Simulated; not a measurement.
Crystal: ThS.

```
Th S
1.0
     0.00000    2.84100    2.84100
     2.84100    0.00000    2.84100
     2.84100    2.84100    0.00000
Th S
1 1
Direct
  0.00000 0.00000 0.00000
  0.50000 0.50000 0.50000
```

Base run:

* Program: an electronic-structure code
* Functional: r2SCAN
* Potentials or basis: built-in PAW
* Cutoff: 500 eV (not typed: the program's choice for these potentials)
* k mesh: 8 × 8 × 8
* Occupations: fermi-dirac, width 0.05 eV
* Spin: no spin polarisation

Its results: band gap on the k mesh none (metal or under the smearing width); pressure 2.9 GPa.

Question: The run is repeated on the same cell with these changes: functional from r2SCAN to PBE; cutoff from 500 eV (not typed: the program's choice for these potentials) to 420 eV (not typed: the program's choice for these potentials). What comes out?

Answer: Band gap on the k mesh none (metal or under the smearing width); pressure 2.4 GPa.

Caveats: spin-orbit coupling is left out, which moves the levels of the heavy elements; the magnetic or orbital state may not be the lowest (some runs); the PAW data sets come from PBE, with cores solved anew for the run's functional, which leaves a small shift of forces and pressure (some runs).

Wall-clock times with 2 atoms in the input: PBE single point, 0.42 s; r2SCAN band structure, 1.8 s. They ran on 2 threads of Intel Xeon 6975P-C (Granite Rapids). The times give a sense of scale, and aren't a controlled comparison. The hosts were shared, and the program was a development build.
